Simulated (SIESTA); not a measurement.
**AlGaP2 under changes of volume**

One of the cells (20.379 Å³/atom); the others are scaled copies at fixed shape and fractional positions:

```xyz
4
Lattice="3.8655 0.0000 0.0000 0.0000 3.8655 0.0000 0.0000 0.0000 5.4556" Properties=species:S:1:pos:R:3 pbc="T T T"
Ga    0.0000    0.0000    0.0000
P     1.9327    0.0000    4.0896
P     0.0000    1.9327    1.3660
Al    1.9327    1.9327    2.7278
```

The cell comes from a database or a generator and needn't be the stable form of this composition.

```yaml
Program: SIESTA 5.4.2
Functional: LDA
Potentials_or_basis: PseudoDojo 0.4 standard (LDA files)
Basis: DZP (energy shift 0.003 Ry; two zetas on semicore shells)
Grid_cutoff: 800 Ry
Energy_shift: 0.003 Ry
k_mesh: 7 × 7 × 5
Occupations: fermi-dirac, width 0.05 eV
Spin: no spin polarisation
```

```csv
volume (Å³/atom),energy over the lowest point (meV/atom),pressure (GPa),gap on the mesh (eV),largest force (eV/Å)
19.157,9.85,4.0,1.39,0.095
19.564,2.37,1.9,1.42,0.087
19.972,0.00,0.0,1.46,0.078
20.379,2.24,-1.7,1.49,0.068
20.787,8.64,-3.3,1.51,0.060
21.195,?,?,?,?
21.602,32.33,-5.9,1.56,0.041
```

Question: What does the run at 21.195 Å³/atom give?

Answer: Energy over the lowest point 18.80 meV/atom; pressure -4.7 GPa; gap on the mesh 1.54 eV; largest force 0.051 eV/Å.

Worked out: A Birch-Murnaghan fit of order 3 (a polynomial in V^(-2/3)) to the other rows has its minimum at 19.97 Å³/atom with B0 = V·E''(V) = 89 GPa and B' = 4.1 at fixed shape and positions, which overstates the stiffness. It gives 18.81 meV/atom at 21.195 Å³/atom, against the run's 18.80, and -dE/dV = -4.7 GPa, against -4.7. A straight line through the other rows of the gap, of slope 1.42 eV per unit of ln V, gives 1.54 eV, against the run's 1.54.

Energies are extrapolated to zero smearing.

Caveats: an odd mesh through Γ misses points on the zone boundary, where band edges often lie; the basis of atomic orbitals isn't converged, which shifts pressures, moduli and gaps. Spin-orbit coupling on Ga is left out.

Timing: 7 timed runs behind this (LDA single point; inputs of 4 atoms) took 1.9 to 2.1 min of wall time each (median 2 min), on one thread of Intel Xeon 6975P-C (Granite Rapids). Launch command of the longest: `siesta AlGaP2.fdf > AlGaP2.out 2>&1`. The hosts were shared with other jobs, which can slow a run.
